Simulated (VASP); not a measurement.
# BN (F-43m) in VASP: further runs, part 2 of 2

VASP 6.6.1. The steps go on from the part before.

**4. Single point, LDA**

Input file INCAR:

```
SYSTEM = BN
PREC = Accurate
ENCUT = 600
EDIFF = 1E-6
ISMEAR = 0
SIGMA = 0.1
LREAL = .FALSE.
LASPH = .TRUE.
NELM = 120
ALGO = Normal
ISIF = 2
LWAVE = .FALSE.
LCHARG = .TRUE.
GGA = CA
LELF = .TRUE.
LVHAR = .TRUE.
NBANDS = 11
GGA_COMPAT = .FALSE.
```

Input file KPOINTS:

```
regular mesh
0
G
  10 10 10
  0 0 0
```

Input file POSCAR:

```
BN
1.0
    0.0000000000      1.7905521938      1.7905521938
    1.7905521938      0.0000000000      1.7905521938
    1.7905521938      1.7905521938      0.0000000000
B N
1 1
Direct
    0.0000000000      0.0000000000      0.0000000000
    0.7500000000      0.7500000000      0.7500000000
```

The run is started by

```console
$ cat potpaw_LDA.64/B/POTCAR potpaw_LDA.64/N/POTCAR > POTCAR
$ mpirun -np 1 vasp_std > vasp.out
```

Run time: 4.7 s. Hardware: 1 thread of Intel Xeon 8481C, shared host; peak memory 0.12 GiB.

The run converged. Its results:

```
Free energy            : -19.4163 eV
Pressure               : 0.6 GPa
Band gap on the k mesh : 4.38 eV (least direct gap 8.82 eV)
```

Levels at points of the mesh, in eV from the valence-band top:
| k point | band 1 | band 2 | band 3 | band 4 | band 5 | band 6 | band 7 | band 8 | band 9 |
| --- | --- | --- | --- | --- | --- | --- | --- | --- | --- |
| (0.00, 0.00, 0.00) | -20.39 | 0.00 | 0.00 | 0.00 | 8.82 | 8.82 | 8.82 | 10.90 | 25.03 |
| (0.50, 0.00, 0.00) | -15.97 | -10.97 | -2.00 | -2.00 | 10.58 | 10.72 | 10.72 | 15.30 | 23.49 |
| (0.50, 0.50, 0.00) | -14.56 | -9.07 | -5.07 | -5.07 | 4.38 | 9.30 | 18.13 | 18.13 | 20.99 |

**5. Single point, LDA**

This run uses another cell than the first one, of 5.91 Å³/atom.

Input file INCAR:

```
  PREC = Accurate
  ENCUT = 600
  EDIFF = 1E-6
  ISMEAR = 0
  SIGMA = 0.1
  LREAL = F
  LASPH = T
  NELM = 120
  ALGO = Normal
  ISIF = 2
  LWAVE = F
  LCHARG = F
  GGA = CA
  NBANDS = 11
  GGA_COMPAT = F
```

Input file KPOINTS:

```
regular mesh
0
Gamma
  8 8 8
```

Input file POSCAR:

```
BN
1.0
    0.0000000000      1.8075000000      1.8075000000
    1.8075000000      0.0000000000      1.8075000000
    1.8075000000      1.8075000000      0.0000000000
B N
1 1
Direct
    0.0000000000      0.0000000000      0.0000000000
    0.7500000000      0.7500000000      0.7500000000
```

Potentials or basis: VASP PAW LDA potentials, release 64 (B, N).

The run is started by

```console
$ cat potpaw_LDA.64/B/POTCAR potpaw_LDA.64/N/POTCAR > POTCAR
$ mpirun -np 1 vasp_std > vasp.out
```

OUTCAR:

```text
PREC = Accurate
   ENCUT = 600
   EDIFF = 1E-6
   ISMEAR = 0
   LREAL = F
   LASPH = T
   NELM = 120
   ISIF = 2
   GGA = CA

 ion  position               nearest neighbor table
   1  0.000  0.000  0.000-   2 1.57   2 1.57   2 1.57   2 1.57
   2  0.750  0.750  0.750-   1 1.57   1 1.57   1 1.57   1 1.57

  LATTYP: Found a face centered cubic cell.
 ALAT       =     3.6150000000

  Lattice vectors:

 A1 = (   0.0000000000,   1.8075000000,   1.8075000000)
[... 522 lines left out ...]
------------------------ aborting loop because EDIFF is reached ----------------------------------------

  FORCE on cell =-STRESS in cart. coord.  units (eV):
  Direction    XX          YY          ZZ          XY          YZ          ZX
  --------------------------------------------------------------------------------------
  -------------------------------------------------------------------------------------
  Total       -0.7588180     -0.7588180     -0.7588180     -0.0000000     -0.0000000     -0.0000000
  in kB     -102.9397886   -102.9397886   -102.9397886     -0.0000000     -0.0000000     -0.0000000
  external PRESSURE =    -102.9397886 kB  Pullay stress =       0.0000000 kB

 VOLUME and BASIS-vectors are now :
 -----------------------------------------------------------------------------
  energy-cutoff  :      600.00
  volume of cell :       11.81
      direct lattice vectors                 reciprocal lattice vectors
     0.000000000  1.807500000  1.807500000    -0.276625173  0.276625173  0.276625173
     1.807500000  0.000000000  1.807500000     0.276625173 -0.276625173  0.276625173
     1.807500000  1.807500000  0.000000000     0.276625173  0.276625173 -0.276625173

 POSITION                                       TOTAL-FORCE (eV/Angst)
 -----------------------------------------------------------------------------------
      0.00000      0.00000      0.00000        -0.000000     -0.000000     -0.000000
      2.71125      2.71125      2.71125         0.000000      0.000000      0.000000
 -----------------------------------------------------------------------------------
    total drift:                                0.000000      0.000000      0.000000

  FREE ENERGIE OF THE ION-ELECTRON SYSTEM (eV)
  ---------------------------------------------------
  free  energy   TOTEN  =       -19.4066439509 eV

  energy  without entropy=      -19.4066439509  energy(sigma->0) =      -19.40664395
```

OSZICAR:

```text
N       E                     dE             d eps       ncg     rms          rms(c)
DAV:   1     0.116946414544E+02    0.11695E+02   -0.52655E+03   646   0.800E+02
DAV:   2    -0.198867198763E+02   -0.31581E+02   -0.30477E+02   754   0.162E+02
DAV:   3    -0.205361221333E+02   -0.64940E+00   -0.64699E+00   746   0.196E+01
DAV:   4    -0.205369044601E+02   -0.78233E-03   -0.78232E-03   683   0.845E-01
DAV:   5    -0.205369051522E+02   -0.69203E-06   -0.69201E-06   731   0.248E-02    0.649E+00
DAV:   6    -0.195465793572E+02    0.99033E+00   -0.32569E+00   644   0.102E+01    0.306E+00
DAV:   7    -0.194384528275E+02    0.10813E+00   -0.83709E-02   719   0.242E+00    0.176E+00
DAV:   8    -0.194068121729E+02    0.31641E-01   -0.44307E-02   713   0.143E+00    0.176E-01
DAV:   9    -0.194066600576E+02    0.15212E-03   -0.93482E-04   677   0.264E-01    0.811E-02
DAV:  10    -0.194066434622E+02    0.16595E-04   -0.48009E-05   728   0.635E-02    0.143E-02
DAV:  11    -0.194066439509E+02   -0.48869E-06   -0.12455E-06   453   0.804E-03
   1 F= -.19406644E+02 E0= -.19406644E+02  d E =-.199559E-14
```

stdout:

```text
POSCAR found type information on POSCAR B N
 POSCAR found :  2 types and       2 ions
 scaLAPACK will be used
 LDA part: xc-table for (Slater(with rela. corr.)+CA(PZ))
 , standard interpolation
 POSCAR, INCAR and KPOINTS ok, starting setup
 FFT: planning ... GRIDC
 FFT: planning ... GRID_SOFT
 FFT: planning ... GRID
 WAVECAR not read
 entering main loop
```

Wall time 2.9 s (1 thread of Intel Xeon 8481C, shared host); peak memory 0.11 GiB.

What came out:

```
Free energy            : -19.4066 eV
Pressure               : -10.3 GPa
Band gap on the k mesh : 4.34 eV (least direct gap 8.68 eV)
```

Levels at points of the mesh, in eV from the valence-band top:
| k point | band 1 | band 2 | band 3 | band 4 | band 5 | band 6 | band 7 | band 8 | band 9 |
| --- | --- | --- | --- | --- | --- | --- | --- | --- | --- |
| (0.00, 0.00, 0.00) | -20.07 | 0.00 | 0.00 | 0.00 | 8.68 | 8.68 | 8.68 | 10.44 | 24.49 |
| (0.50, 0.00, 0.00) | -15.79 | -10.71 | -1.95 | -1.95 | 10.21 | 10.56 | 10.56 | 15.02 | 23.08 |
| (0.50, 0.50, 0.00) | -14.41 | -8.88 | -4.93 | -4.93 | 4.34 | 9.15 | 17.70 | 17.70 | 20.50 |

Caveat: the cell stands under tension.

**6. Summary**

```csv
task,cell,k mesh,smearing,gap on the mesh (eV),pressure (GPa)
single point,"a = 2.532 Å, angles 60.0°, 2 atoms",12 × 12 × 12,gaussian 0.01 eV,4.38,0.8
relaxation of cell and atoms,"relaxed from a = 2.556 Å, angles 60.0°, 2 atoms",10 × 10 × 10,gaussian 0.1 eV,4.38,-0.1
single point,"a = 2.532 Å, angles 60.0°, 2 atoms",10 × 10 × 10,gaussian 0.1 eV,4.38,0.6
single point,"a = 2.556 Å, angles 60.0°, 2 atoms",8 × 8 × 8,gaussian 0.1 eV,4.34,-10.3
```

Alike in all rows: level LDA; potentials or basis VASP PAW LDA potentials, release 64 (B, N); no spin polarisation; cutoff (eV) 600.

Caveats: the cell stands under tension (at least some runs).

Absolute energies hang on the potentials; compare differences alone.

**7. How close it comes**

Step 2. A measured gap of BN is 6.4 eV (indirect; 300 K; a printed reference work, monograph); the calculated 4.38 eV misses it by -2.02 eV. The value is that of LDA on a finite k mesh, which can miss the band edges, without temperature or zero-point motion. Semilocal functionals fall short of measured gaps as a rule.

Step 4. Measured gap of BN: 6.4 eV (indirect; 300 K; a printed reference work, monograph). This calculation gives 4.38 eV (-2.02 eV). The value is that of LDA on a finite k mesh, which can miss the band edges, without temperature or zero-point motion. Semilocal functionals fall short of measured gaps as a rule.
